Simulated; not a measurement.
## KYS2: what symmetry allows forces and stress to be

```xyz
4
Lattice="1.9942 1.1513 7.6721 -1.9942 1.1513 7.6721 0.0000 -2.3027 7.6721" Properties=species:S:1:pos:R:3 pbc="T T T"
K     0.0000    0.0000    0.0000
Y     0.0000    0.0000   11.5081
S     0.0000    0.0000    5.0241
S     0.0000    0.0000   17.9922
```

The calculation used an electronic-structure code, DFT PBE, scalar-relativistic, plane waves, PAW.

Plane waves to 420 eV, a k mesh through Γ of 9×9×9 on the computed 4-atom cell and Gaussian smearing (0.02 eV); no spin polarisation.

This distorted cell has space group R-3m, with 12 operations.

Task: Without a calculation: in which directions can each atom feel a force?

Result: A force must be left unchanged by every operation that keeps its atom in place, so it lies in the space that those operations leave fixed. Atoms that the group maps onto each other feel forces of one size.
```csv
atom,site symmetry,operations at the site,equivalent to atom,allowed force (Cartesian)
K1,-3m,12,1,none
Y2,-3m,12,2,none
S3,3m,6,3,"along (0.00, 0.00, 1.00)"
S4,3m,6,3,"along (0.00, 0.00, 1.00)"
```

That leaves 1 independent force component of 12. A relaxation in this cell that keeps the symmetry moves the atoms in these directions alone.

Task: And the stress tensor?

Result: It must be invariant under the point group, which leaves 2 independent components: yz, xz, xy vanish; xx = yy.

Task: Do the computed values obey this?

Result: Yes. Forces (eV/Å):
```
K1   0.000  0.000  0.000
Y2   0.000  0.000  0.000
S3   0.000  0.000  3.025
S4   0.000  0.000 -3.025
```

Stress (GPa, compression positive, xx yy zz yz xz xy): 9.92 9.92 4.19 0.00 0.00 0.00. The program imposes the same operations on density, forces and stress, so this confirms the analysis and is no independent test of the calculation.

The PBE single point behind this (4 atoms in its input) took 9.2 s of wall time on one thread (processor not recorded). The program was a development build.
